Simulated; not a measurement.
# H₈N₂O: field gradients at two levels of theory

Cell: a Materials Project structure (computed, not necessarily an observed phase), taken as it stands.

Space group Pc (No. 7); a = 4.4288, b = 9.0558, c = 10.7323 Å, β = 110.72°.

```
site  Wyckoff  site symmetry       x       y       z
  H1       2a              1  0.0377  0.0578  0.5398
  H2       2a              1  0.1457  0.1692  0.7401
  H3       2a              1  0.0919  0.9118  0.6251
  H4       2a              1  0.1365  0.8657  0.3908
  H5       2a              1  0.8064  0.1366  0.7593
  H6       2a              1  0.6266  0.8028  0.6291
  H7       2a              1  0.4890  0.0636  0.4630
  H8       2a              1  0.5733  0.9104  0.8267
  H9       2a              1  0.5566  0.7712  0.9210
 H10       2a              1  0.4839  0.6143  0.0269
 H11       2a              1  0.3983  0.4358  0.6550
 H12       2a              1  0.5055  0.3795  0.8617
 H13       2a              1  0.8384  0.3248  0.0871
 H14       2a              1  0.8987  0.7076  0.7458
 H15       2a              1  0.1118  0.5672  0.0070
 H16       2a              1  0.8413  0.3486  0.8469
 N33       2a              1  0.6338  0.8780  0.9240
 N34       2a              1  0.3093  0.3764  0.5684
 N37       2a              1  0.0224  0.8096  0.3034
 N38       2a              1  0.8524  0.2428  0.1552
 O41       2a              1  0.2135  0.9925  0.5988
 O42       2a              1  0.7174  0.4237  0.8802
```

One atom of each set is listed.

First run. The numbers come from a DFT calculation (PBE, plane waves and PAW, scalar-relativistic, 420 eV cutoff, Γ-centred 6×3×3 k-points, Fermi–Dirac smearing 0.02 eV).

```csv
site,V_zz (10²¹ V/m²),η
H1,2.84,0.11
H2,3.28,0.13
H3,2.78,0.14
H9,3.67,0.11
H10,3.65,0.12
H12,4.17,0.09
H14,3.58,0.11
H16,2.48,0.18
N33,-7.40,0.05
N34,-7.98,0.09
N37,-6.83,0.10
N38,-7.36,0.08
O41,-11.76,0.88
O42,-13.74,0.93
```

Second run. The same atoms and settings, except that the functional is r2SCAN and the cutoff is 500 eV.

(1) Given the first result, estimate the second.

Answers

(1) 

```
site    V_zz     η  change of V_zz
  H1    2.74  0.12           -0.10
  H2    3.22  0.13           -0.06
  H3    2.68  0.15           -0.10
  H9    3.62  0.11           -0.05
 H10    3.60  0.12           -0.05
 H12    4.09  0.09           -0.08
 H14    3.53  0.12           -0.05
 H16    2.38  0.19           -0.10
 N33   -7.63  0.05           -0.23
 N34   -8.14  0.09           -0.16
 N37   -7.08  0.11           -0.25
 N38   -7.60  0.08           -0.24
 O41  -12.31  0.86           -0.55
 O42  -14.30  0.92           -0.56
```

The largest change of V_zz is on O42, from -13.74 to -14.30. In per cent, |V_zz| changes by -4 to -1 on H, +2 to +4 on N, +4 to +5 on O (all sites that start above 0.5). The table leaves out 8 of the 22 sites, with |V_zz| up to 3.52; their tensors move by 0.06 at most along any direction. The statements above cover all sites.

The lattice is static: at room temperature NH₃ and water may turn and average the couplings of their hydrogen.
For the second run: The largest force is 0.6 eV/Å, so the atoms aren't at the calculated equilibrium and relaxing them would move these values.

Run times: of two timed runs behind this (inputs of 44 atoms), the shorter needed 85 s of wall time and the longer 3.3 min, on one thread of Intel Xeon Platinum 8259CL (Skylake/Cascade Lake). Launch command: `dft run input.yaml --threads 1 --pin off --max-ram 2560MiB --backend cpu --events-out ev --progress --plain --runs-dir out`. The hosts were shared with other jobs. The program was a development build.
